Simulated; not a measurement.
# CoTe: levels along high-symmetry lines

```xyz
4
Lattice="3.8860 0.0000 0.0000 -1.9430 3.3654 0.0000 0.0000 0.0000 5.3600" Properties=species:S:1:pos:R:3 pbc="T T T"
Co    0.0000    0.0000    0.0000
Co    0.0000    0.0000    2.6800
Te    0.0000    2.2436    1.3400
Te    1.9430    1.1218    4.0200
```

Atoms are numbered in the order listed.

The cell is COD entry 9008887, as deposited and not checked against the literature; nothing was relaxed. It differs from other determinations.

Spin–orbit coupling is left out, though it moves levels of the heavy atoms by tenths of an eV or more.

These are results of an electronic-structure code, DFT, PBE, all-electron LAPW, scalar-relativistic, not measurements.

The runs use a Γ-centred 11×11×7 k mesh, Fermi–Dirac smearing of 0.05 eV, basis error target 1 meV/atom, spin-polarised from start moments Co1 2, Co2 2 μB (the moments died away, and the run ended non-magnetic).

Points in fractions of the reciprocal vectors of this cell: Γ (0, 0, 0), M (0.5, 0, 0), K (0.333, 0.333, 0), A (0, 0, 0.5), L (0.5, 0, 0.5), H (0.333, 0.333, 0.5). The path joins them by straight lines in the order Γ–M–K–Γ–A–L–H–A–L; legs that retrace an earlier one aren't tabulated. Energies are in eV from the Fermi level.

Problem. Metal or insulator at this level of theory?

Solution. No gap opens: metallic or semimetallic.

Problem. Tabulate bands 38 to 43, counted from the lowest band of the run, along the path.

Solution. 
| k (1/Å) | point | band 38 | band 39 | band 40 | band 41 | band 42 | band 43 |
| --- | --- | --- | --- | --- | --- | --- | --- |
| 0.00 | Γ | -0.85 | -0.72 | -0.72 | 0.47 | 1.30 | 2.17 |
| 0.23 |  | -0.82 | -0.75 | -0.72 | 0.40 | 1.27 | 1.49 |
| 0.47 |  | -0.99 | -0.80 | -0.71 | 0.10 | 0.48 | 1.52 |
| 0.70 |  | -1.24 | -0.85 | -0.70 | -0.56 | -0.02 | 1.27 |
| 0.93 | M | -1.17 | -1.02 | -0.81 | -0.69 | -0.15 | 1.18 |
| 1.07 |  | -1.12 | -1.03 | -0.81 | -0.70 | -0.09 | 1.06 |
| 1.20 |  | -1.06 | -0.98 | -0.81 | -0.71 | 0.07 | 0.66 |
| 1.34 |  | -1.12 | -0.80 | -0.79 | -0.69 | 0.09 | 0.24 |
| 1.47 | K | -1.16 | -0.78 | -0.78 | -0.39 | -0.39 | 0.36 |
| 1.74 |  | -1.10 | -0.81 | -0.73 | -0.56 | 0.48 | 0.57 |
| 2.01 |  | -0.96 | -0.80 | -0.72 | 0.03 | 1.03 | 1.08 |
| 2.28 |  | -0.81 | -0.75 | -0.72 | 0.38 | 1.32 | 1.52 |
| 2.55 | Γ | -0.85 | -0.72 | -0.72 | 0.47 | 1.30 | 2.17 |
| 2.70 |  | -0.97 | -0.31 | -0.31 | 0.30 | 0.87 | 2.13 |
| 2.84 |  | -1.12 | -0.08 | -0.03 | 0.29 | 0.29 | 2.00 |
| 2.99 |  | -1.31 | -0.76 | -0.51 | 0.87 | 0.87 | 1.76 |
| 3.14 | A | -1.52 | -0.83 | -0.83 | 1.38 | 1.38 | 1.38 |
| 3.37 |  | -1.50 | -0.58 | -0.58 | 0.73 | 0.73 | 1.13 |
| 3.60 |  | -1.41 | -0.49 | -0.49 | 0.33 | 0.33 | 0.65 |
| 3.84 |  | -1.27 | -0.96 | -0.96 | 0.24 | 0.24 | 0.86 |
| 4.07 | L | -1.18 | -1.18 | -1.18 | 0.07 | 0.07 | 1.12 |
| 4.20 |  | -1.21 | -1.15 | -1.15 | -0.15 | -0.15 | 1.50 |
| 4.34 |  | -1.26 | -1.07 | -1.07 | -0.41 | -0.41 | 2.07 |
| 4.47 |  | -1.34 | -0.93 | -0.93 | -0.59 | -0.59 | 2.44 |
| 4.61 | H | -1.39 | -0.82 | -0.82 | -0.71 | -0.71 | 2.57 |
| 4.88 |  | -1.19 | -1.08 | -1.08 | -0.45 | -0.45 | 2.04 |
| 5.15 |  | -1.40 | -0.57 | -0.57 | -0.21 | -0.21 | 1.16 |
| 5.42 |  | -1.50 | -0.51 | -0.51 | 0.54 | 0.54 | 1.09 |
| 5.69 | A | -1.52 | -0.83 | -0.83 | 1.38 | 1.38 | 1.38 |

The run behind this (4 atoms in its input) needed 3 min on one thread (processor not recorded). The program was a development build.
